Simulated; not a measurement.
**KNaCl2 under changes of volume**

One of the cells (26.197 Å³/atom); the others are scaled copies at fixed shape and fractional positions:

```
K Cl Na
1.0
     2.08632    1.20454    6.94949
    -2.08632    1.20454    6.94949
     0.00000   -2.40908    6.94949
K Cl Na
1 2 1
Direct
  0.50000 0.50000 0.50000
  0.25953 0.25953 0.25953
  0.74047 0.74047 0.74047
  0.00000 0.00000 0.00000
```

The cell comes from a database or a generator and needn't be the stable form of this composition.

```yaml
Program: an electronic-structure code
Functional: PBE
Potentials_or_basis: built-in PAW
Cutoff: "420 eV (not typed: the program's choice for these potentials)"
k_mesh: 8 × 8 × 8
Occupations: fermi-dirac, width 0.05 eV
Spin: no spin polarisation
```

```tsv
volume (Å³/atom)	energy over the lowest point (meV/atom)	pressure (GPa)	gap on the mesh (eV)	largest force (eV/Å)
24.625	?	?	?	?
25.149	14.40	2.2	5.27	0.013
25.673	8.30	1.6	5.20	0.023
26.197	3.99	1.1	5.12	0.032
26.721	1.28	0.6	5.05	0.040
27.245	0.00	0.2	4.99	0.047
27.768	0.01	-0.2	4.92	0.054
```

**Question.** What does the run at 24.625 Å³/atom give?

**Answer.** Energy over the lowest point 22.50 meV/atom; pressure 2.8 GPa; gap on the mesh 5.35 eV; largest force 0.002 eV/Å.

Worked out: A Birch-Murnaghan fit of order 3 (a polynomial in V^(-2/3)) to the other rows has its minimum at 27.50 Å³/atom with B0 = V·E''(V) = 19.5 GPa and B' = 4.7 at fixed shape and positions, which overstates the stiffness. It gives 22.50 meV/atom at 24.625 Å³/atom, against the run's 22.50, and -dE/dV = 2.8 GPa, against 2.8. A straight line through the other rows of the gap, of slope -3.53 eV per unit of ln V (its deformation potential), extrapolates to 5.34 eV, against the run's 5.35.

Energies are extrapolated to zero smearing.

A mesh can miss the band edges.

Run times: 7 timed runs behind this (PBE single point; inputs of 4 atoms) took 1.6 to 2.2 s of wall time each (median 1.7 s), on 2 threads of Intel Xeon Platinum 8581C (Emerald Rapids). Launch command: `dft run input.yaml --threads 2 --pin off --max-ram 5120MiB --backend cpu --events-out ev --progress --plain --runs-dir out`. The hosts were shared, and the program was a development build.
